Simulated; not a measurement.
Crystal: CaHI.

```xyz
6
Lattice="4.0710 0.0000 0.0000 0.0000 4.0710 0.0000 0.0000 0.0000 8.9410" Properties=species:S:1:pos:R:3 pbc="T T T"
I     2.0355    0.0000    2.9058
I     0.0000    2.0355    6.0352
Ca    2.0355    0.0000    7.5104
Ca    0.0000    2.0355    1.4306
H     2.0355    2.0355    0.0000
H     0.0000    0.0000    0.0000
```

Base run:

```yaml
Program: an electronic-structure code
Functional: PBE0
Potentials_or_basis: built-in PAW
Cutoff: "420 eV (not typed: the program's choice for these potentials)"
k_mesh: 4 × 4 × 2
Occupations: fermi-dirac, width 0.05 eV
Spin: no spin polarisation
```

Its results: band gap on the k mesh 5.03 eV, indirect (least direct gap 5.14 eV); pressure -1.3 GPa; largest force 0.924 eV/Å.

The run is repeated on the same cell with these changes: functional from PBE0 to HSE06. What comes out?

Band gap on the k mesh 4.33 eV, indirect (least direct gap 4.42 eV); pressure -1.3 GPa; largest force 0.924 eV/Å.

Caveats: spin-orbit coupling is left out, which moves the levels of the heavy elements; the PAW data sets come from PBE, with cores solved anew for the run's functional, which leaves a small shift of forces and pressure; the thresholds are loose for stress.

Wall time of the runs with 6 atoms in the input: HSE06 band structure, 44 s; PBE0 band structure, 69 s. They ran on one NVIDIA H100 GPU, with 2 threads of AMD EPYC 7R13 (Zen 3). Each time covers all that its run computed. The hosts were shared, and the program was a development build.
